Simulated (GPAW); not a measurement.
HgS:

```
Hg S
1.0
     0.00000    2.79076    2.79076
     2.79076    0.00000    2.79076
     2.79076    2.79076    0.00000
Hg S
1 1
Direct
  0.00000 0.00000 0.00000
  0.50000 0.50000 0.50000
```

Measurements of this composition are mostly on another form, of space group No. 152.

```yaml
Program: GPAW 26.7.0
Task: single point
Functional: PBE
Potentials_or_basis: GPAW PAW data sets (gpaw-data 1.2.1)
Cutoff: 600 eV
Basis: pw
k_mesh: 8 × 8 × 8
Occupations: fermi-dirac, width 0.05 eV
Spin: no spin polarisation
```

On this cell: pressure -0.2 GPa; largest force zero by symmetry; band gap on the k mesh none (metal or under the smearing width).

The same run follows on a disturbed copy (atoms moved at random, drawn with an rms of 0.05 Å):

```
CELL_PARAMETERS angstrom
0.00000 2.79076 2.79076
2.79076 0.00000 2.79076
2.79076 2.79076 0.00000
ATOMIC_POSITIONS crystal
Hg 0.98708 0.00570 0.00066
S 0.50421 0.49313 0.50371
```

What changes?

The energy (extrapolated to zero smearing) moves by +1.7 meV/atom; pressure -0.1 GPa; largest force 0.104 eV/Å; band gap on the k mesh none (metal or under the smearing width).

Forces in eV/Å, atoms in the order of the input:
```
Hg  -0.042  0.093  0.020
S    0.042 -0.093 -0.020
```

Stress tensor (GPa, compression positive):
```
-0.19  0.02  0.00
 0.02 -0.02 -0.01
 0.00 -0.01 -0.23
```

Time and hardware: of two timed runs behind this (PBE single point; inputs of 2 atoms), the shorter needed 18 s of wall time and the longer 2.2 min, on one thread of Arm Neoverse V1. The hosts were shared with other jobs, which can slow a run.
